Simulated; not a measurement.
**CuAu3: the effect of functional**

CuAu3:

```
CELL_PARAMETERS angstrom
3.98000 0.00000 0.00000
0.00000 3.98000 0.00000
0.00000 0.00000 3.98000
ATOMIC_POSITIONS crystal
Au 0.50000 0.50000 0.00000
Au 0.50000 0.00000 0.50000
Au 0.00000 0.50000 0.50000
Cu 0.00000 0.00000 0.00000
```

Alike in all runs:

| Item | Value |
| --- | --- |
| Program | unnamed code |
| Task | band structure |
| Potentials or basis | all-electron LAPW, scalar-relativistic |
| Cutoff | 244 eV (chosen from the basis error) |
| Basis error allowed | 0.002 eV/atom |
| k mesh | 7 × 7 × 7 |
| Occupations | fermi-dirac, width 0.05 eV |
| Spin | no spin polarisation |

**Question.** One run gave: pressure -1.0 GPa. Which functional did it use?
A. r2SCAN
B. LDA
C. PBEsol

**Answer.** C.

```tsv
functional	pressure (GPa)
PBEsol	-1.0
LDA	-5.9
r2SCAN	3.4
```

Run times: 3 timed runs behind this (inputs of 4 atoms) needed 11 to 13 s of wall time each, on 2 threads of AMD EPYC 9R45 (Zen 5). The hosts were shared, so the times are rough. The program was a development build.
